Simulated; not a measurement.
P2W:

```xyz
6
Lattice="4.2500 -1.5840 0.0000 4.2500 1.5840 0.0000 -3.6613 0.0000 6.5066" Properties=species:S:1:pos:R:3 pbc="T T T"
W    -1.2420    0.0000    4.5969
W     6.0807    0.0000    1.9097
P     1.2017    0.0000    3.9248
P     3.6370    0.0000    2.5818
P     3.7539    0.0000    6.3498
P     1.0848    0.0000    0.1568
```

Base run:

* Program: an electronic-structure code
* Functional: LDA
* Potentials or basis: all-electron LAPW, scalar-relativistic
* Cutoff: 250 eV (chosen from the basis error)
* Basis error allowed: 0.002 eV/atom
* k mesh: 9 × 9 × 4
* Occupations: fermi-dirac, width 0.05 eV
* Spin: no spin polarisation

Its results: band gap on the k mesh none (metal or under the smearing width); pressure -5.5 GPa; largest force 0.180 eV/Å.

Q: The run is repeated on the same cell with these changes: functional from LDA to PBEsol. What comes out?

A: Band gap on the k mesh none (metal or under the smearing width); pressure -2.4 GPa; largest force 0.162 eV/Å.

PBEsol binds less tightly than LDA, so the same cell stands under more pressure.

Caveats: spin-orbit coupling is left out, which moves the levels of the heavy elements.

Wall time of the runs with 6 atoms in the input: LDA band structure, 51 s; PBEsol band structure, 52 s. They ran on 4 threads of Arm Neoverse V1. The times give a sense of scale, and aren't a controlled comparison. The hosts were shared, so the times are rough. The program was a development build.
